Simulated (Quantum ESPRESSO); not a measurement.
BaC2 under changes of volume

One of the cells (23.530 Å³/atom); the others are scaled copies at fixed shape and fractional positions:

```
CELL_PARAMETERS angstrom
-2.20352 2.20352 3.63449
2.20352 -2.20352 3.63449
2.20352 2.20352 -3.63449
ATOMIC_POSITIONS crystal
Ba 0.00000 0.00000 0.00000
C 0.41299 0.41299 0.00000
C 0.58701 0.58701 0.00000
```

The cell comes from a database or a generator and needn't be the stable form of this composition.

| Item | Value |
| --- | --- |
| Program | Quantum ESPRESSO 7.5 |
| Functional | r2SCAN |
| Potentials or basis | SG15 PBE 1.2 |
| Cutoff | 1197 eV |
| Density cutoff | 4789 eV |
| k mesh | 5 × 5 × 5 |
| Occupations | fermi-dirac, width 0.05 eV |
| Spin | no spin polarisation |

```tsv
volume (Å³/atom)	energy over the lowest point (meV/atom)	pressure (GPa)	gap on the mesh (eV)
22.118	?	?	?
22.589	1.78	1.3	2.04
23.059	0.00	-0.1	2.08
23.530	2.36	-1.5	2.12
24.000	8.47	-2.7	2.15
24.471	17.95	-3.8	2.18
24.942	30.49	-4.8	2.21
```

**Question.** What does the run at 22.118 Å³/atom give?

**Answer.** Energy over the lowest point 8.15 meV/atom; pressure 3.0 GPa; gap on the mesh 1.99 eV.

Worked out: A Birch-Murnaghan fit of order 3 (a polynomial in V^(-2/3)) to the other rows has its minimum at 23.02 Å³/atom with B0 = V·E''(V) = 70 GPa and B' = 4.1 at fixed shape and positions, which overstates the stiffness. It gives 8.18 meV/atom at 22.118 Å³/atom, against the run's 8.15, and -dE/dV = 3.0 GPa, against 3.0. A straight line through the other rows of the gap, of slope 1.7 eV per unit of ln V, extrapolates to 2.01 eV, against the run's 1.99.

Energies are extrapolated to zero smearing.

Caveats: the potentials were made for another functional, which shifts forces and pressure; spin-orbit coupling is left out, which moves the levels of the heavy elements; an odd mesh through Γ misses points on the zone boundary, where band edges often lie.

Run times: 7 timed runs behind this (r2SCAN single point; inputs of 3 atoms) took 3.5 to 3.6 min of wall time each (median 3.5 min), on 4 MPI ranks of Arm Neoverse V2. Launch command: `OMP_NUM_THREADS=1 mpirun -n 4 pw.x -nk 2 -in pw.in > pw.out`. The hosts were shared with other jobs.
